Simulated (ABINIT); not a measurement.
# TePb (Fm-3m) in ABINIT: notebook, part 2 of 2

ABINIT 10.8.3 (patched build).

## Step 3: Band structure, r2SCAN

run.abi

```
# Datasets: ground state, then fixed potential
ndtset 2

# Pseudopotentials
pp_dirpath "./"
pseudos "Pb.LDA_PW-JTH_sp.xml, Te.LDA_PW-JTH.xml"

# Structure
acell 4.56932402 4.56932402 4.56932402 Angstrom
rprim
     0.0000000000     0.7071067812     0.7071067812
     0.7071067812     0.0000000000     0.7071067812
     0.7071067812     0.7071067812     0.0000000000
ntypat 2
znucl 82 52
natom 2
typat 1 2
xred
     0.0000000000     0.0000000000     0.0000000000
     0.5000000000     0.5000000000     0.5000000000

# Plane-wave basis
ecut 489.804952 eV
pawecutdg 36.0

# Exchange and correlation
ixc -497498
usekden 1
pawxcdev 0

# Bands and occupations
occopt 3
tsmear 0.05 eV

# SCF cycle
nstep 100

# Output
iomode 3
prtwf 0
prteig 0
prtebands 0
prtden1 1
prtkden1 1

# Dataset 1
kptopt1 1
ngkpt1 7 7 7
nshiftk1 1
shiftk1 0.0 0.0 0.0
nband1 9
tolvrs1 1.0e-7

# Dataset 2: bands along G-X-W-K-G-L-U-W-L-K
iscf2 -2
getden2 1
getkden2 1
nband2 13
nbdbuf2 2
tolwfr2 1.0e-12
kptopt2 -9
ndivsm2 5
prteig2 1
prtvol2 -3
kptbounds2
     0.0000000000     0.0000000000     0.0000000000
     0.5000000000     0.0000000000     0.5000000000
     0.5000000000     0.2500000000     0.7500000000
     0.3750000000     0.3750000000     0.7500000000
     0.0000000000     0.0000000000     0.0000000000
     0.5000000000     0.5000000000     0.5000000000
     0.6250000000     0.2500000000     0.6250000000
     0.5000000000     0.2500000000     0.7500000000
     0.5000000000     0.5000000000     0.5000000000
     0.3750000000     0.3750000000     0.7500000000
```

Potentials or basis: JTH PAW LDA v2.0 sp.

Started as:

```
abinit run.abi > log 2>&1
```

Hardware: 1 thread of Arm Neoverse V1, shared host.

Results (log left out):

```
Free energy                                           : 1755.9654 eV
Pressure                                              : 1.4 GPa
Band gap along the path                               : 1.04 eV, direct
Valence electrons inside the program's atomic spheres : Pb 2.53; Te 3.16
```

Levels at the corners of the path, in eV from the Fermi level:
```tsv
point	band 1	band 2	band 3	band 4	band 5	band 6	band 7	band 8	band 9	band 10
Γ	-13.06	-6.23	-1.99	-1.99	-1.99	3.89	3.89	3.89	5.52	5.52
X	-11.38	-8.11	-5.22	-3.48	-3.48	3.02	5.34	5.34	6.63	8.47
W	-11.19	-8.85	-4.49	-4.49	-0.98	1.34	5.08	5.08	6.65	6.65
K	-11.26	-8.82	-4.83	-2.98	-2.72	3.35	3.46	4.94	5.84	8.44
Γ	-13.06	-6.23	-1.99	-1.99	-1.99	3.89	3.89	3.89	5.52	5.52
L	-11.55	-9.47	-1.56	-1.56	-0.56	0.48	0.85	0.85	8.02	8.88
U	-11.26	-8.82	-4.83	-2.98	-2.72	3.35	3.46	4.94	5.84	8.44
W	-11.19	-8.85	-4.49	-4.49	-0.98	1.34	5.08	5.08	6.65	6.65
L	-11.55	-9.47	-1.56	-1.56	-0.56	0.48	0.85	0.85	8.02	8.88
K	-11.26	-8.82	-4.83	-2.98	-2.72	3.35	3.46	4.94	5.84	8.44
```

Caveat: this odd mesh misses L, where the gap lies, so gap, dielectric constants and Born charges aren't listed; totals of a meta-GGA on PAW files have another zero than those of a GGA; the PAW data sets were made with another functional, which shifts forces and pressure a little; spin-orbit coupling is left out, which moves the levels of the heavy elements; this set keeps more shells in the core, which shifts pressures and gaps.

## Step 4: Equation of state, LDA-PZ

run.abi

```
ndtset 7
getwfk -1
scalecart1 3*0.9795861087
scalecart2 3*0.9864848297
scalecart3 3*0.9932883884
scalecart4 3*1.0000000000
scalecart5 3*1.0066227096
scalecart6 3*1.0131594038
scalecart7 3*1.0196128224

pp_dirpath "./"
pseudos "Pb.LDA_PW-JTH.xml, Te.LDA_PW-JTH.xml"

acell 4.56932402 4.56932402 4.56932402 Angstrom
rprim
     0.0000000000     0.7071067812     0.7071067812
     0.7071067812     0.0000000000     0.7071067812
     0.7071067812     0.7071067812     0.0000000000
ntypat 2
znucl 82 52
natom 2
typat 1 2
xred
     0.0000000000     0.0000000000     0.0000000000
     0.5000000000     0.5000000000     0.5000000000

ecut 17.0
pawecutdg 34.0

kptopt 1
ngkpt 7 7 7
nshiftk 1
shiftk 0.0 0.0 0.0

ixc 2

nband 14
occopt 3
tsmear 0.05 eV

nstep 100
tolvrs 1.0e-9

iomode 3
prtwf 1
prtden 0
prteig 0
prtebands 0
```

Potentials or basis: JTH PAW LDA v2.0.

Started as:

```
abinit run.abi > log 2>&1
```

run.abo:

```text
.Version 10.8.3 of ABINIT
 DATASET    1 : space group Fm -3 m (#225); Bravais cF (face-center cubic)
================================================================================
 Values of the parameters that define the memory need for DATASET  1.
     intxc =       0    ionmov =       0      iscf =      17    lmnmax =      18
     lnmax =       6     mgfft =      32  mpssoang =       3    mqgrid =    3001
     natom =       2  nloc_mem =       2    nspden =       1   nspinor =       1
    nsppol =       1      nsym =      48    n1xccc =       1    ntypat =       2
    occopt =       3   xclevel =       1
       mpw =        1443          nfft =       32768          nkpt =          20
 PAW method is used; the additional fine FFT grid is defined by:
   mgfftf=        48    nfftf =    110592
================================================================================
================================================================================
[... 71 lines left out ...]
 DATASET    7 : space group Fm -3 m (#225); Bravais cF (face-center cubic)
================================================================================
 Values of the parameters that define the memory need for DATASET  7.
     intxc =       0    ionmov =       0      iscf =      17    lmnmax =      18
     lnmax =       6     mgfft =      36  mpssoang =       3    mqgrid =    3001
     natom =       2  nloc_mem =       2    nspden =       1   nspinor =       1
    nsppol =       1      nsym =      48    n1xccc =       1    ntypat =       2
    occopt =       3   xclevel =       1
       mpw =        1631          nfft =       46656          nkpt =          20
 PAW method is used; the additional fine FFT grid is defined by:
[... 1443 lines left out ...]
            acell      8.6347709783E+00  8.6347709783E+00  8.6347709783E+00 Bohr
           etotal1    -6.9850064706E+01
           etotal2    -6.9850259062E+01
           etotal3    -6.9850123355E+01
           etotal4    -6.9849721522E+01
           etotal5    -6.9849066659E+01
           etotal6    -6.9848180698E+01
           etotal7    -6.9847083504E+01
            fcart1    -0.0000000000E+00 -0.0000000000E+00 -0.0000000000E+00
                      -0.0000000000E+00 -0.0000000000E+00 -0.0000000000E+00
            fcart2    -0.0000000000E+00 -0.0000000000E+00 -0.0000000000E+00
                      -0.0000000000E+00 -0.0000000000E+00 -0.0000000000E+00
            fcart3    -0.0000000000E+00 -0.0000000000E+00 -0.0000000000E+00
                      -0.0000000000E+00 -0.0000000000E+00 -0.0000000000E+00
            fcart4    -0.0000000000E+00 -0.0000000000E+00 -0.0000000000E+00
                      -0.0000000000E+00 -0.0000000000E+00 -0.0000000000E+00
            fcart5    -0.0000000000E+00 -0.0000000000E+00 -0.0000000000E+00
                      -0.0000000000E+00 -0.0000000000E+00 -0.0000000000E+00
[... 38 lines left out ...]
                       0.0000000000E+00  0.0000000000E+00  0.0000000000E+00
           xangst1     0.0000000000E+00  0.0000000000E+00  0.0000000000E+00
                       3.1650427173E+00  3.1650427173E+00  3.1650427173E+00
           xangst2     0.0000000000E+00  0.0000000000E+00  0.0000000000E+00
                       3.1873324848E+00  3.1873324848E+00  3.1873324848E+00
           xangst3     0.0000000000E+00  0.0000000000E+00  0.0000000000E+00
                       3.2093147830E+00  3.2093147830E+00  3.2093147830E+00
           xangst4     0.0000000000E+00  0.0000000000E+00  0.0000000000E+00
                       3.2310000000E+00  3.2310000000E+00  3.2310000000E+00
           xangst5     0.0000000000E+00  0.0000000000E+00  0.0000000000E+00
                       3.2523979748E+00  3.2523979748E+00  3.2523979748E+00
           xangst6     0.0000000000E+00  0.0000000000E+00  0.0000000000E+00
                       3.2735180337E+00  3.2735180337E+00  3.2735180337E+00
           xangst7     0.0000000000E+00  0.0000000000E+00  0.0000000000E+00
                       3.2943690292E+00  3.2943690292E+00  3.2943690292E+00
             xred      0.0000000000E+00  0.0000000000E+00  0.0000000000E+00
                       5.0000000000E-01  5.0000000000E-01  5.0000000000E-01
 Calculation completed.
```

What came out:

```yaml
Equilibrium_volume: 32.44 Å³/atom
Bulk_modulus: 48 GPa
Pressure_derivative_of_the_bulk_modulus: "3.9 (rough: it moves with the points fitted)"
```

Energy against volume, from the lowest point:
```tsv
volume (Å³/atom)	energy (meV/atom)
31.706	2.64
32.380	0.00
33.055	1.85
33.730	7.31
34.404	16.22
35.079	28.28
35.753	43.21
```

Caveat: the cutoff is too short for stress, so the log's stress isn't used; pressures at fixed basis lie under the slope of the energies; this odd mesh misses L, where the gap lies, so gap, dielectric constants and Born charges aren't listed. Zero-point motion and thermal expansion aren't in these numbers.

## Step 5: Equation of state, PBEsol

Changes to run.abi since step 4:

```diff
@@ -1 +1,2 @@
+# Datasets: one volume each
 ndtset 7
@@ -10,6 +11,8 @@
 
+# Pseudopotentials
 pp_dirpath "./"
-pseudos "Pb.LDA_PW-JTH.xml, Te.LDA_PW-JTH.xml"
+pseudos "Pb.GGA_PBE-JTH_sp.xml, Te.GGA_PBE-JTH.xml"
 
-acell 4.56932402 4.56932402 4.56932402 Angstrom
+# Structure
+acell 8.6347709725 8.6347709725 8.6347709725
 rprim
@@ -26,5 +29,7 @@
 
-ecut 17.0
-pawecutdg 34.0
+# Plane-wave basis
+ecut 15.0
+pawecutdg 30.0
 
+# k points
 kptopt 1
@@ -34,8 +39,11 @@
 
-ixc 2
+# Exchange and correlation
+ixc -116133
 
-nband 14
+# Bands and occupations
+nband 9
 occopt 3
-tsmear 0.05 eV
+tsmear 0.00183747
 
+# SCF cycle
 nstep 100
@@ -43,2 +51,3 @@
 
+# Output
 iomode 3
@@ -48 +57,2 @@
 prtebands 0
+enunit 1
```

Potentials or basis: JTH PAW PBE v2.0 sp.

Started as:

```
abinit run.abi > log 2>&1
```

Results (log left out):

* Equilibrium volume: 33.53 Å³/atom
* Bulk modulus: 46 GPa
* Pressure derivative of the bulk modulus: 4.7

Energy against volume, from the lowest point:
```csv
volume (Å³/atom),energy (meV/atom)
31.706,15.61
32.380,5.84
33.055,0.81
33.730,0.00
34.404,2.95
35.079,9.26
35.753,18.56
```

Caveat: pressures at fixed basis lie under the slope of the energies; this odd mesh misses L, where the gap lies, so gap, dielectric constants and Born charges aren't listed; the PAW data sets were made with another functional, which shifts forces and pressure a little; this set keeps more shells in the core, which shifts pressures and gaps.

## Step 6: Overview

```csv
task,level,potentials or basis,cutoff (eV),fine-grid cutoff,V0 of scaled cells (Å³/atom),B0 (GPa)
equation of state,RPBE,JTH PAW PBE v2.0 sp,408,816.342 eV,-,-
band structure,r2SCAN,JTH PAW LDA v2.0 sp,490,979.61 eV,-,-
equation of state,LDA-PZ,JTH PAW LDA v2.0,463,925.187 eV,32.44,48
equation of state,PBEsol,JTH PAW PBE v2.0 sp,408,816.342 eV,33.53,46
```

Alike in all rows: no spin polarisation; cell as given; k mesh 7 × 7 × 7; smearing fermi-dirac 0.05 eV.

Caveats: pressures at fixed basis lie under the slope of the energies (some runs); the PAW data sets were made with another functional, which shifts forces and pressure a little (some runs); this set keeps more shells in the core, which shifts pressures and gaps (some runs); the minimum lies near or beyond the end of the volumes run (some runs); totals of a meta-GGA on PAW files have another zero than those of a GGA (some runs); spin-orbit coupling is left out, which moves the levels of the heavy elements (some runs).

Total energies depend on the potentials used, so only differences within one code and one set of settings carry meaning.

## Step 7: Comparison with measurements

Step 3. A measured gap of TePb is 0.19 eV (direct; 4.2 K; a printed reference work, monograph); the calculated 1.04 eV misses it by +0.85 eV. Spin-orbit coupling on Pb, Te is left out. The value is that of r2SCAN, without temperature or zero-point motion.
